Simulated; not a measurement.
# RbCl: a tetragonal deformation path

The task here is to estimate one member of a computed series from the others.

Method: DFT PBE, scalar-relativistic, plane waves, PAW.

### The system as given

Symmetry: Pm-3m, No. 221, cubic system. Conventional cell: a = 3.936 Å, b = 3.936 Å, c = 3.936 Å, α = 90.00°, β = 90.00°, γ = 90.00°. Rb (site symmetry m-3m) has 8 Cl at 3.41 Å as nearest neighbours. Cl (site symmetry m-3m) is surrounded by 8 Rb at 3.41 Å.

Coordinates:

```cif
data_structure
_symmetry_space_group_name_H-M 'P 1'
_symmetry_Int_Tables_number 1
_cell_length_a 3.9360
_cell_length_b 3.9360
_cell_length_c 3.9360
_cell_angle_alpha 90.000
_cell_angle_beta 90.000
_cell_angle_gamma 90.000
_cell_volume 60.98
loop_
_atom_site_label
_atom_site_type_symbol
_atom_site_fract_x
_atom_site_fract_y
_atom_site_fract_z
_atom_site_occupancy
Rb1 Rb 0.00000 0.00000 0.00000 1
Cl1 Cl 0.50000 0.50000 0.50000 1
```

It goes back to an entry of the Materials Project, which need not be the stable form.

No relaxation comes first: the listed cell is the starting point.

Set-up of the first run:

At fixed volume and fractional coordinates, lengths along (0.000, 0.000, 1.000) are scaled against those across it; ρ is that ratio over its starting value.

input.yaml reads:

```yaml
crystal:
  lattice:
    - [4.4181999315, 0.0, 0.0]
    - [0.0, 4.4181999315, 0.0]
    - [0.0, 0.0, 3.1236673515]
  atoms:
    - { symbol: Rb, position: [0.0, 0.0, 0.0] }
    - { symbol: Cl, position: [0.5, 0.5, 0.5] }
basis:
  ecutwfc: 420
kpoints:
  mp_grid: { grid: [6, 6, 6] }
hamiltonian:
  xc: pbe
scf:
  occupations: { method: gaussian, width: 0.05 }
output:
  forces: true
  stress: true
  eigenvalues: true
```

Among the steps run: ρ = 0.707; ρ = 1.414; At ρ = 0.850; Point ρ = 1.200; ρ = 0.780; At ρ = 1.300; Point ρ = 0.920; ρ = 1.100; Point ρ = 0.650; Point ρ = 1.500; At ρ = 0.960; Point ρ = 1.050.

One of the session's tables, all rows but one given; the rest of the session is left out.

Collected from the runs (energy zero: the undisturbed cell):

| ρ | ΔE (meV/atom) | pressure (GPa) | gap on the mesh (eV) |
| --- | --- | --- | --- |
| 0.650 | 570.0 | 3.7 | 1.79 |
| 0.707 | 333.7 | 2.1 | 2.70 |
| 0.780 | ? | ? | ? |
| 0.850 | 63.1 | 1.0 | 4.19 |
| 0.920 | 16.1 | 0.9 | 4.65 |
| 0.960 | 3.8 | 0.9 | 4.84 |
| 1.000 | 0.0 | 0.9 | 4.97 |
| 1.050 | 5.4 | 0.9 | 4.87 |
| 1.100 | 20.7 | 0.9 | 4.69 |
| 1.200 | 77.4 | 0.9 | 4.17 |
| 1.300 | 165.1 | 0.8 | 3.54 |
| 1.414 | 299.8 | 0.8 | 2.75 |
| 1.500 | 424.3 | 0.9 | 2.13 |

Q: Estimate the row for ρ = 0.780 from the others.

Worked estimate for «ΔE (meV/atom)». A straight line through the neighbours (0.707, 333.7) and (0.850, 63.1) gives 333.7 + (63.1 − 333.7) × (0.780 − 0.707) / (0.850 − 0.707) = 195.6; a parabola fitted to 4 rows on both sides gives 155.0.

As computed: ΔE (meV/atom): 156.2; pressure (GPa): 1.3; gap on the mesh (eV): 3.56. In «ΔE (meV/atom)» the line misses by +39.4 and the parabola by -1.2.

Time and hardware: 12 of the runs behind this (PBE single point; inputs of 2 atoms) took 1.1 to 1.3 s of wall time each (median 1.2 s), on one thread (processor not recorded). The program was a development build.
